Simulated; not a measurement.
Will it converge? Fe2O3

The cell (10 atoms) is Fe2O3 as a measured crystal structure (space group R-3c). Sizeable forces remain on the atoms, so the positions aren't those of the computed minimum. Source: COD entry 1532119; the sample's temperature and pressure aren't taken into account, and it need not be the stable phase.

```xyz
10
Lattice="2.4933 1.4395 4.5005 -2.4933 1.4395 4.5005 0.0000 -2.8790 4.5005" Properties=species:S:1:pos:R:3 pbc="T T T"
Fe    0.0000    0.0000   11.4912
Fe    0.0000    0.0000    8.7612
Fe    0.0000    0.0000    2.0104
Fe    0.0000    0.0000    4.7404
O     1.6892   -0.0468    5.6257
O    -0.8041    1.4863    5.6257
O    -0.8851   -1.4395    5.6257
O    -1.6892    0.0468    7.8759
O     0.8041   -1.4863    7.8759
O     0.8851    1.4395    7.8759
```

Site labels below count the atoms in this order, from 1.

Method: DFT, PBEsol+U, PAW, plane waves, scalar-relativistic.

```json
{
  "Hubbard term (Dudarev form)": "U − J = 2.8 eV on Fe d, on Löwdin-orthonormalised all-electron atomic orbitals",
  "Plane-wave cutoff": "420 eV",
  "k-point mesh": "4×4×4 (Γ-centred)",
  "Occupations": "Fermi–Dirac smearing, 0.05 eV",
  "Spin": "collinear, starting moments Fe1 4.00, Fe2 -4.00, Fe3 -4.00, Fe4 4.00 μB"
}
```

The total moment includes the space between the atomic spheres.

The starting density is a sum of atomic densities. β is the mixing step of the charge; the magnetisation has a step of its own, which the program sets unless it is named.

A static U favours moments and orbital order; the result depends on U and need not be the measured state. Only one magnetic start was run, with no search, so the state need not be the lowest.

Default run: converged in 12 iterations, antiferromagnetic, site moments Fe1 3.67, Fe2 -3.67, Fe3 -3.67, Fe4 3.67 μB, total 0.00 μB per cell, a gap of 1.08 eV on the k-mesh. The search for lower states is off, and runs that name a mixer don't switch to direct minimisation.

Change to Broyden, β 1.0, history 3, no preconditioner (limit 50 iterations). Does it converge, and to what?

Converged in 17 iterations: the same free energy.

What happens with linear mixing, β 0.5, no preconditioner (limit 50 iterations)?

Not converged after 50 iterations. The run falls into a cycle of 2 steps and the residual stays around 2e+03 eV: the energy estimate swings by 69 eV, as each step overshoots and the next one undoes it.

Change to Broyden, β 0.7, preconditioner Resta (limit 50 iterations). Does it converge, and to what?

Converged in 13 iterations: the same free energy.

Outcome with Broyden, β 0.5, history 4, no preconditioner (limit 50 iterations)?

Converged in 13 iterations: the same free energy.

Outcome with Broyden, β 0.9, history 4, no preconditioner (limit 50 iterations)?

Converged in 16 iterations: the same free energy.

Rank these settings by the iterations they needed, fewest first.
A. Broyden, β 0.5, history 4, no preconditioner
B. Broyden, β 0.9, history 4, no preconditioner
C. Broyden, β 0.4, magnetisation mixing 0.1
D. Broyden, β 0.4, magnetisation mixing 1.6
E. default SCF settings

E (12), A (13), D (14), B (16), C (17).

Command:
```sh
dft run input.yaml --threads 2 --pin off --max-ram 5120MiB --backend cpu --events-out ev --progress --plain --runs-dir out
```

Machine: 2 threads of Arm Neoverse V2, on a shared host.

About how long does the default run take there, and how much memory does it need?

14 s, 0.47 GiB (12 iterations, 13 k-points after symmetry).
